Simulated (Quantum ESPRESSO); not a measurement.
# PbO (Litharge) (P4/nmm) in Quantum ESPRESSO: convergence with density cutoff

Aim: find how far density cutoff must go before the results for PbO (Litharge) settle, at PBE. This setting moves, with any that are tied to it; all else stays.

Everything below comes from runs of Quantum ESPRESSO 7.5. Logs are shortened: lines on timing, memory, paths and dates and some standing lists are left out, and cuts for length are marked.

### 1 Starting point

Symmetry: P4/nmm, No. 129, tetragonal system. The conventional cell has a = 3.990 Å, b = 3.990 Å, c = 5.010 Å, α = 90.00°, β = 90.00°, γ = 90.00°. Pb (site symmetry 4mm) is surrounded by 4 O at 2.33 Å. Around O (site symmetry -4m2) lie 4 Pb at 2.33 Å.

### 2 With density cutoff 180 Ry

pw.in

```
&CONTROL
  calculation = 'scf'
  prefix = 'pwscf'
  outdir = './tmp'
  pseudo_dir = './pseudo'
  tprnfor = .true.
  tstress = .true.
  disk_io = 'nowf'
/
&SYSTEM
  ibrav = 0
  nat = 4
  ntyp = 2
  ecutwfc = 45
  ecutrho = 180
  nbnd = 28
  occupations = 'smearing'
  smearing = 'fd'
  degauss = 0.00367493
/
&ELECTRONS
  conv_thr = 8d-10
  electron_maxstep = 120
  mixing_beta = 0.5
/
ATOMIC_SPECIES
Pb   207.2000 pb_pbe_v1.uspp.F.UPF
O     15.9990 o_pbe_v1.2.uspp.F.UPF
CELL_PARAMETERS angstrom
   3.9900000000    0.0000000000    0.0000000000
   0.0000000000    3.9900000000    0.0000000000
   0.0000000000    0.0000000000    5.0100000000
ATOMIC_POSITIONS crystal
Pb     0.5000000000    0.0000000000    0.7600000000
Pb     0.0000000000    0.5000000000    0.2400000000
O      0.5000000000    0.5000000000    0.0000000000
O      0.0000000000    0.0000000000    0.0000000000
K_POINTS automatic
7 7 6 0 0 0
```

Potentials or basis: GBRV 1.5 PBE.

Command:

```bash
OMP_NUM_THREADS=1 pw.x -in pw.in > pw.out
```

Run time: 80 s. Hardware: 1 thread of Arm Neoverse V1, shared host; peak memory 0.18 GiB.

Results:

```
Free energy            : -5346.2663 eV
Pressure               : 2.7 GPa
Largest force          : 0.046 eV/Å
Band gap on the k mesh : 1.43 eV, indirect (least direct gap 2.40 eV)
```

### 3 With density cutoff 225 Ry

Edit pw.in of step 2 so:

```diff
@@ -14,3 +14,3 @@
   ecutwfc = 45
-  ecutrho = 180
+  ecutrho = 225
   nbnd = 28
```

Potentials or basis: GBRV 1.5 PBE.

Command:

```bash
OMP_NUM_THREADS=1 pw.x -in pw.in > pw.out
```

Run time: 82 s. Hardware: 1 thread of Arm Neoverse V1, shared host; peak memory 0.18 GiB.

Results:

| Property | Result |
| --- | --- |
| Free energy | -5346.2654 eV |
| Pressure | 2.7 GPa |
| Largest force | 0.043 eV/Å |
| Band gap on the k mesh | 1.43 eV, indirect (least direct gap 2.40 eV) |

### 4 With density cutoff 270 Ry

Edit pw.in of step 3 so:

```diff
@@ -14,3 +14,3 @@
   ecutwfc = 45
-  ecutrho = 225
+  ecutrho = 270
   nbnd = 28
```

Command:

```bash
OMP_NUM_THREADS=1 pw.x -in pw.in > pw.out
```

Run time: 84 s. Hardware: 1 thread of Arm Neoverse V1, shared host; peak memory 0.22 GiB.

What came out:

| Quantity | Value |
| --- | --- |
| Free energy | -5346.2645 eV |
| Pressure | 2.7 GPa |
| Largest force | 0.045 eV/Å |
| Band gap on the k mesh | 1.43 eV, indirect (least direct gap 2.40 eV) |

### 5 With density cutoff 315 Ry

Edit pw.in of step 4 so:

```diff
@@ -14,3 +14,3 @@
   ecutwfc = 45
-  ecutrho = 270
+  ecutrho = 315
   nbnd = 28
```

Command:

```bash
OMP_NUM_THREADS=1 pw.x -in pw.in > pw.out
```

Run time: 87 s. Hardware: 1 thread of Arm Neoverse V1, shared host; peak memory 0.25 GiB.

Results:

| Property | Result |
| --- | --- |
| Free energy | -5346.2643 eV |
| Pressure | 2.6 GPa |
| Largest force | 0.045 eV/Å |
| Band gap on the k mesh | 1.43 eV, indirect (least direct gap 2.40 eV) |

### 6 With density cutoff 360 Ry

Edit pw.in of step 5 so:

```diff
@@ -14,3 +14,3 @@
   ecutwfc = 45
-  ecutrho = 315
+  ecutrho = 360
   nbnd = 28
```

Potentials or basis: GBRV 1.5 PBE.

Command:

```bash
OMP_NUM_THREADS=1 pw.x -in pw.in > pw.out
```

Wall time 89 s (1 thread of Arm Neoverse V1, shared host); peak memory 0.29 GiB.

Results (log left out):

```yaml
Free_energy: -5346.2645 eV
Pressure: 2.7 GPa
Largest_force: 0.045 eV/Å
Band_gap_on_the_k_mesh: 1.43 eV, indirect (least direct gap 2.40 eV)
```

### 7 With density cutoff 450 Ry

Edit pw.in of step 6 so:

```diff
@@ -14,3 +14,3 @@
   ecutwfc = 45
-  ecutrho = 360
+  ecutrho = 450
   nbnd = 28
```

Command:

```bash
OMP_NUM_THREADS=1 pw.x -in pw.in > pw.out
```

Run time: 94 s. Hardware: 1 thread of Arm Neoverse V1, shared host; peak memory 0.38 GiB.

The run converged. Its results:

```
Free energy            : -5346.2643 eV
Pressure               : 2.6 GPa
Largest force          : 0.045 eV/Å
Band gap on the k mesh : 1.43 eV, indirect (least direct gap 2.40 eV)
```

### 8 With density cutoff 540 Ry

Edit pw.in of step 7 so:

```diff
@@ -14,3 +14,3 @@
   ecutwfc = 45
-  ecutrho = 450
+  ecutrho = 540
   nbnd = 28
```

Command:

```bash
OMP_NUM_THREADS=1 pw.x -in pw.in > pw.out
```

Wall time 92 s (1 thread of Arm Neoverse V1, shared host); peak memory 0.48 GiB.

It converged, with:

* Free energy: -5346.2642 eV
* Pressure: 2.6 GPa
* Largest force: 0.047 eV/Å
* Band gap on the k mesh: 1.43 eV, indirect (least direct gap 2.40 eV)

### 9 With density cutoff 720 Ry

Edit pw.in of step 8 so:

```diff
@@ -14,3 +14,3 @@
   ecutwfc = 45
-  ecutrho = 540
+  ecutrho = 720
   nbnd = 28
```

Potentials or basis: GBRV 1.5 PBE.

Command:

```bash
OMP_NUM_THREADS=1 pw.x -in pw.in > pw.out
```

pw.out:

```text
This program is part of the open-source Quantum ESPRESSO suite
     for quantum simulation of materials; please cite
         "P. Giannozzi et al., J. Phys.:Condens. Matter 21 395502 (2009);
         "P. Giannozzi et al., J. Phys.:Condens. Matter 29 465901 (2017);
         "P. Giannozzi et al., J. Chem. Phys. 152 154105 (2020);
     in publications or presentations arising from this work. More details at

     Message from routine setup:
     using ibrav=0 with symmetry is DISCOURAGED, use correct ibrav instead

     G-vector sticks info
     --------------------
     sticks:   dense  smooth     PW     G-vecs:    dense   smooth      PW
     Sum        3249     805    241               175449    21877    3583

     Using Slab Decomposition

     bravais-lattice index     =            0
     lattice parameter (alat)  =       7.5400  a.u.
     unit-cell volume          =     538.2451 (a.u.)^3
     number of atoms/cell      =            4
     number of atomic types    =            2
     number of electrons       =        40.00
     number of Kohn-Sham states=           28
     kinetic-energy cutoff     =      45.0000  Ry
     charge density cutoff     =     720.0000  Ry
     scf convergence threshold =      8.0E-10
     mixing beta               =       0.5000
     number of iterations used =            8  plain     mixing
     Exchange-correlation= SLA  PW   PBE  PBE
                           (   1   4   3   4   0   0   0)

     celldm(1)=   7.540007  celldm(2)=   0.000000  celldm(3)=   0.000000
     celldm(4)=   0.000000  celldm(5)=   0.000000  celldm(6)=   0.000000

     crystal axes: (cart. coord. in units of alat)
               a(1) = (   1.000000   0.000000   0.000000 )
               a(2) = (   0.000000   1.000000   0.000000 )
               a(3) = (   0.000000   0.000000   1.255639 )

     reciprocal axes: (cart. coord. in units 2 pi/alat)
               b(1) = (  1.000000  0.000000  0.000000 )
               b(2) = (  0.000000  1.000000  0.000000 )
               b(3) = (  0.000000  0.000000  0.796407 )

     PseudoPot. # 1 for Pb read from file:
     pb_pbe_v1.uspp.F.UPF
     Pseudo is Ultrasoft + core correction, Zval = 14.0
     Generated by new atomic code, or converted to UPF format
     Using radial grid of  899 points,  6 beta functions with:
                l(1) =   0
                l(2) =   0
                l(3) =   1
                l(4) =   1
                l(5) =   2
                l(6) =   2
     Q(r) pseudized with  6 coefficients,  rinner =    1.000   1.000   1.000
                                                       1.000   1.000

     PseudoPot. # 2 for O  read from file:
     o_pbe_v1.2.uspp.F.UPF
     Pseudo is Ultrasoft + core correction, Zval =  6.0
     Generated by new atomic code, or converted to UPF format
     Using radial grid of  737 points,  5 beta functions with:
                l(1) =   0
                l(2) =   0
                l(3) =   1
                l(4) =   1
                l(5) =   2
     Q(r) pseudized with  8 coefficients,  rinner =    0.900   0.900   0.900
                                                       0.900   0.900

     atomic species   valence    mass     pseudopotential
     Pb               14.00   207.20000     Pb( 1.00)
     O                 6.00    15.99900     O ( 1.00)

     16 Sym. Ops., with inversion, found ( 8 have fractional translation)

   Cartesian axes

     site n.     atom                  positions (alat units)
         1        Pb     tau(   1) = (   0.5000000   0.0000000   0.9542857  )
         2        Pb     tau(   2) = (   0.0000000   0.5000000   0.3013534  )
         3        O      tau(   3) = (   0.5000000   0.5000000   0.0000000  )
         4        O      tau(   4) = (   0.0000000   0.0000000   0.0000000  )

     number of k points=    40  Fermi-Dirac smearing, width (Ry)=  0.0037
                       cart. coord. in units 2pi/alat
        k(    1) = (   0.0000000   0.0000000   0.0000000), wk =   0.0068027
        k(    2) = (   0.0000000   0.0000000   0.1327345), wk =   0.0136054
        k(    3) = (   0.0000000   0.0000000   0.2654691), wk =   0.0136054
        k(    4) = (   0.0000000   0.0000000  -0.3982036), wk =   0.0068027
        k(    5) = (   0.0000000   0.1428571   0.0000000), wk =   0.0272109
        k(    6) = (   0.0000000   0.1428571   0.1327345), wk =   0.0544218
[... 32 lines left out ...]
        k(   39) = (   0.4285714   0.4285714   0.2654691), wk =   0.0544218
        k(   40) = (   0.4285714   0.4285714  -0.3982036), wk =   0.0272109

     Dense  grid:   175449 G-vectors     FFT dimensions: (  72,  72,  81)

     Smooth grid:    21877 G-vectors     FFT dimensions: (  36,  36,  45)

     Initial potential from superposition of free atoms

     starting charge      39.9953, renormalised to      40.0000

     negative rho (up, down):  3.140E-02 0.000E+00
     Starting wfcs are   26 randomized atomic wfcs +    2 random wfcs

     Self-consistent Calculation

     iteration #  1     ecut=    45.00 Ry     beta= 0.50
     Davidson diagonalization with overlap
     ethr =  1.00E-02,  avg # of iterations =  5.2

     negative rho (up, down):  2.964E-02 0.000E+00

     total energy              =    -392.32450861 Ry
     estimated scf accuracy    <       1.45322147 Ry

     iteration #  2     ecut=    45.00 Ry     beta= 0.50
     Davidson diagonalization with overlap
     ethr =  3.63E-03,  avg # of iterations =  2.5

     negative rho (up, down):  3.105E-02 0.000E+00

     total energy              =    -392.50838344 Ry
     estimated scf accuracy    <       2.32525694 Ry
[... 97 lines left out ...]
     iteration # 12     ecut=    45.00 Ry     beta= 0.50
     Davidson diagonalization with overlap
     c_bands:  1 eigenvalues not converged
     ethr =  3.69E-11,  avg # of iterations =  6.9

     negative rho (up, down):  3.128E-02 0.000E+00

     total energy              =    -392.94317585 Ry
     estimated scf accuracy    <          7.0E-09 Ry

     iteration # 13     ecut=    45.00 Ry     beta= 0.50
     Davidson diagonalization with overlap
     ethr =  1.74E-11,  avg # of iterations =  2.5

     negative rho (up, down):  3.128E-02 0.000E+00

     End of self-consistent calculation

          k = 0.0000 0.0000 0.0000 (  2705 PWs)   bands (ev):

    -9.5071  -9.0123  -7.3032  -7.3032  -7.2472  -7.2276  -7.1583  -7.0876
    -7.0826  -7.0826  -7.0617  -5.7272   1.5861   1.9679   4.5546   4.5546
     7.0640   7.1473   7.1473   8.7036  11.1458  14.2545  14.2545  14.3246
    15.3396  15.3396  16.1784  16.7576

          k = 0.0000 0.0000 0.1327 (  2708 PWs)   bands (ev):

    -9.5007  -9.0079  -7.2921  -7.2921  -7.2365  -7.2362  -7.1525  -7.0959
    -7.0959  -7.0918  -7.0676  -5.7234   0.8717   2.8536   4.5949   4.5949
     7.0536   7.1410   7.1410   8.5550  10.9513  13.6046  13.6046  14.0852
    16.0918  16.0918  16.1769  16.9174

          k = 0.0000 0.0000 0.2655 (  2720 PWs)   bands (ev):

    -9.4879  -8.9991  -7.2636  -7.2636  -7.2544  -7.2107  -7.1373  -7.1289
    -7.1289  -7.1033  -7.0829  -5.7159   0.2919   3.8580   4.6785   4.6785
     7.0329   7.1266   7.1266   8.1016  10.7697  12.9119  12.9119  13.3331
    17.0026  17.0026  17.0314  17.2796
[... 248 lines left out ...]
    -9.1840  -9.1619  -7.2039  -7.1920  -7.1476  -7.1264  -7.1249  -7.1121
    -7.1022  -7.0963  -6.2990  -6.2096   0.6530   0.7892   4.7552   5.0828
     6.6337   6.8288   7.5301   7.7312  11.3365  11.3834  13.6536  14.3716
    14.6118  15.3658  18.1080  18.1095

          k = 0.4286 0.4286-0.3982 (  2758 PWs)   bands (ev):

    -9.1841  -9.1616  -7.2043  -7.1796  -7.1558  -7.1303  -7.1273  -7.1208
    -7.1112  -7.1108  -6.2704  -6.1837   0.6664   0.8175   4.6202   4.9803
     6.5199   6.7449   7.5424   7.7307  12.1500  12.2636  12.8626  13.7036
    14.4313  15.1449  18.1104  18.1111

     the Fermi energy is     9.4241 ev

!    total energy              =    -392.94317585 Ry
     estimated scf accuracy    <          5.9E-11 Ry
     smearing contrib. (-TS)   =      -0.00000000 Ry
     internal energy E=F+TS    =    -392.94317585 Ry

     The total energy is F=E-TS. E is the sum of the following terms:
     one-electron contribution =    -107.98795489 Ry
     hartree contribution      =      83.66135632 Ry
     xc contribution           =    -141.47857406 Ry
     ewald contribution        =    -227.13800322 Ry

     convergence has been achieved in  13 iterations

     negative rho (up, down):  3.128E-02 0.000E+00

     Forces acting on atoms (cartesian axes, Ry/au):

     atom    1 type  1   force =     0.00000000    0.00000000    0.00180375
     atom    2 type  1   force =     0.00000000    0.00000000   -0.00180375
     atom    3 type  2   force =     0.00000000    0.00000000   -0.00000000
     atom    4 type  2   force =     0.00000000    0.00000000   -0.00000000

     Total force =     0.002551     Total SCF correction =     0.000051

     Computing stress (Cartesian axis) and pressure

     negative rho (up, down):  3.128E-02 0.000E+00
          total   stress  (Ry/bohr**3)                   (kbar)     P=       26.51
   0.00020590   0.00000000   0.00000000           30.29        0.00        0.00
   0.00000000   0.00020590   0.00000000            0.00       30.29        0.00
   0.00000000   0.00000000   0.00012890            0.00        0.00       18.96

=------------------------------------------------------------------------------=
   JOB DONE.
=------------------------------------------------------------------------------=
```

Wall time 1.9 min (1 thread of Arm Neoverse V1, shared host); peak memory 0.66 GiB.

Results:

```yaml
Free_energy: -5346.2643 eV
Pressure: 2.7 GPa
Largest_force: 0.046 eV/Å
Band_gap_on_the_k_mesh: 1.43 eV, indirect (least direct gap 2.40 eV)
```

### 10 Summary

```
density cutoff  energy less the tightest run, at zero smearing (meV/atom)  pressure (GPa)  largest force (eV/Å)  SCF cycles  CPU time (s)  peak memory (GiB)
        180 Ry                                                      -0.51            2.72                 0.046          13            80               0.18
        225 Ry                                                      -0.28            2.66                 0.043          13            82               0.18
        270 Ry                                                      -0.06            2.66                 0.045          13            84               0.22
        315 Ry                                                      -0.01            2.64                 0.045          13            87               0.25
        360 Ry                                                      -0.05            2.66                 0.045          13            89               0.29
        450 Ry                                                      -0.02            2.65                 0.045          13            93               0.38
        540 Ry                                                       0.01            2.65                 0.047          12            92               0.48
        720 Ry                                                       0.00            2.65                 0.046          13           110               0.66
```

Against the tightest run, the energy stays within 1 meV/atom from 180 Ry on; the pressure stays within 0.1 GPa from 180 Ry on; the largest force stays within 0.005 eV/Å from 180 Ry on. The tightest run that finished is the yardstick and may itself not be fully converged.

Caveats: spin-orbit coupling is left out, which as a rule narrows the gap of such compounds by several tenths of an eV; an odd mesh through Γ misses points on the zone boundary, where band edges often lie.
